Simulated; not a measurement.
The system is Bi2Pd (Urvantsevite).

```
CELL_PARAMETERS angstrom
-1.68100 1.68100 6.49150
1.68100 -1.68100 6.49150
1.68100 1.68100 -6.49150
ATOMIC_POSITIONS crystal
Bi 0.63700 0.63700 0.00000
Bi 0.36300 0.36300 0.00000
Pd 0.00000 0.00000 0.00000
```

* Program: an electronic-structure code
* Task: relaxation of cell and atoms
* Functional: revPBE
* Dispersion: D4
* Potentials or basis: built-in PAW
* Cutoff: 420 eV (not typed: the program's choice for these potentials)
* k mesh: 11 × 11 × 11
* Occupations: fermi-dirac, width 0.05 eV
* Spin: no spin polarisation

At the start: volume 24.46 Å³/atom.

Problem. Where does the relaxation end?

Solution. It ends after 6 steps and the volume is 24.04 Å³/atom (-1.7 %); space group I4/mmm (No. 139, to 0.05 Å).

Step by step:
```tsv
step	energy change (eV)	largest force (eV/Å)	volume (Å³)
1	0.0000	0.1708	73.37
2	-0.0102	0.0210	72.37
3	-0.0109	0.0117	72.24
4	-0.0110	0.0107	72.04
5	-0.0111	0.0010	72.11
6	-0.0107	0.0009	72.11
```

Final structure:
```yaml
crystal:
  lattice:
    - [-1.68261, 1.68261, 6.36715]
    - [1.68261, -1.68261, 6.36715]
    - [1.68261, 1.68261, -6.36715]
  atoms:
    - { symbol: Bi, position: [0.64000, 0.64000, 0.00000] }
    - { symbol: Bi, position: [0.36000, 0.36000, 0.00000] }
    - { symbol: Pd, position: [0.00000, 0.00000, 0.00000] }
```

Caveat: the plane-wave basis is chosen anew once the cell has moved, so the energies of steps on either side of that aren't comparable; the PAW data sets come from PBE, with cores solved anew for the run's functional, which leaves a small shift of forces and pressure.

The revPBE+D4 cell relaxation behind this (3 atoms in its input) needed 41 s (wall time) on 2 threads of Arm Neoverse V1, with a peak memory of 0.51 GiB. Command: `dft run input.yaml --threads 2 --pin off --max-ram 5632MiB --backend cpu --events-out ev --progress --plain --runs-dir out`. The host was shared with other jobs. The program was a development build.
